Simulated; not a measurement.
RbCdF$_{3}$: checking dH/dP = V

Computed with DFT PBE, scalar-relativistic, plane waves, PAW. Run with 420 eV cutoff, 6×6×6 k-mesh, Gaussian smearing of 0.02 eV, no spin polarisation.

Starting point, cell and atoms relaxed:

```xyz
5
Lattice="4.4929 0.0000 0.0000 0.0000 4.4929 0.0000 0.0000 0.0000 4.4929" Properties=species:S:1:pos:R:3 pbc="T T T"
Rb    0.0000    0.0000    0.0000
Cd    2.2464    2.2464    2.2464
F     0.0000    2.2464    2.2464
F     2.2464    0.0000    2.2464
F     2.2464    2.2464    0.0000
```

Cell and atoms were relaxed at each target pressure within the start's symmetry (Pm-3m), at zero temperature; other phases can be more stable under pressure. H = E + PV with P the target; E is the free energy at the smearing used, whose derivative the pressure is, per atom and counted from zero pressure.

```tsv
P (GPa)	V (Å³/atom)	E − E0 (meV)	H − H0 (meV)
0	18.139	0.0	0.0
1	17.843	0.9	112.3
4	17.035	13.1	438.4
12	15.585	82.5	1249.7
25	14.124	245.9	2449.8
50	12.504	612.8	4515.0
90	11.047	1232.1	7437.7
```

Task: Thermodynamics gives dH/dP = V along a relaxed path. Integrate V over P by the trapezoid rule and compare with the computed enthalpies.

Result: With 1 eV/Å³ = 160.22 GPa, each step adds the mean volume times ΔP / 160.22:
```csv
P (GPa),∫V dP (meV),H − H0 (meV),difference (meV)
1,112.3,112.3,0.0
4,438.8,438.4,0.4
12,1253.2,1249.7,3.5
25,2458.5,2449.8,8.7
50,4536.0,4515.0,21.0
90,7475.9,7437.7,38.2
```

V(P) curves upward, so the trapezoid rule runs high; integrating a smooth curve through the same points puts that excess at about 37.5 meV at 90 GPa, against the 38.2 meV found.

Task: At 90 GPa, how much of the enthalpy change is stored energy and how much is the PV term?

Result: E rises by 1232 meV/atom and PV is 90 × 11.047 / 160.22 = 6206 meV/atom, so PV makes 83 % of ΔH. So between rival structures at high pressure a small difference in volume can outweigh the difference in energy: 1 % of this volume is worth 62.1 meV/atom at this pressure.

Task: What bulk modulus do the lowest pressures give?

Result: From the pressures that the runs reached, -0.92 GPa (18.476 Å³) and 0.96 GPa (17.843 Å³), B = −ΔP/Δln V = 1.88 / 0.0349 = 54 GPa, a mean over that range.

Task: The gap is 3.137 eV at -0.92 GPa and 3.183 eV at 0.96 GPa. What pressure coefficient and volume deformation potential follow?

Result: dE_g/dP = 24.5 meV/GPa, and a_V = dE_g/d ln V = −B dE_g/dP = -1.32 eV. If the edges move to other points of the zone within the range, this is a mean of two slopes. Gaps are Kohn–Sham gaps over the whole zone.

Symmetry holds off the tilts and polar distortions that many cubic perovskites undergo.

Cost: 16 of the runs behind this (inputs of 5 atoms) took 8.1 to 23 s of wall time each (median 13 s), on one thread of AMD EPYC 7R43 (Zen 3) or Arm Neoverse V1. For example: PBE cell relaxation, 19 s. Launch command: `dft run input.yaml --threads 1 --pin off --max-ram 2560MiB --backend cpu --events-out ev --progress --plain --runs-dir out`. The hosts were shared with other jobs. The program was a development build.
